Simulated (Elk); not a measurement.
Runs of Elk 11.2.3 (patched build) on AlN. The structure is cubic, space group F-43m (No. 216). The conventional cell has a = 4.368 Å, b = 4.368 Å, c = 4.368 Å, α = 90.00°, β = 90.00°, γ = 90.00°. Al (site symmetry -43m) is surrounded by 4 N at 1.89 Å. N (site symmetry -43m) is surrounded by 4 Al at 1.89 Å. Measurements of this composition are mostly on another form, of space group No. 186.

```tsv
task	level	potentials or basis	tasks	muffin-tin radii	gmaxvr	lmaxapw	nxlo	rgkmax	gap on the mesh (eV)	V0 of scaled cells (Å³/atom)	B0 (GPa)
single point	PBE	APW+lo	[0]	N 1.5, Al 1.83 bohr	14	9	-	8	3.32	-	-
equation of state	LDA	APW+lo converged	-	Al 1.83, N 1.5 bohr	20	10	2	10	-	(a)	210
single point	PBE	APW+lo converged	[0, 33, 43, 53]	N 1.5, Al 1.83 bohr	20	10	2	10	3.32	-	-
equation of state	PBE	APW+lo converged	-	N 1.5, Al 1.83 bohr	20	10	2	10	-	10.67	193
```

Alike in all rows: no spin polarisation; cell as given; k mesh 10 × 10 × 10; smearing fermi-dirac 0.05 eV.

Problem. Estimate the missing entries.

Solution. (a) 10.24.

Caveats: some core charge leaks from the spheres (some runs).

A k mesh can miss the band edges.

Wall times with 2 atoms in the input: PBE single point (3 runs), 18 s to 13 min each on 2 threads of AMD EPYC 9R45 (Zen 5); LDA equation of state, 28 min on 2 threads of Arm Neoverse V1. Launch command: `OMP_NUM_THREADS=2 elk`. This isn't a like-for-like benchmark. The hosts were shared with other jobs.
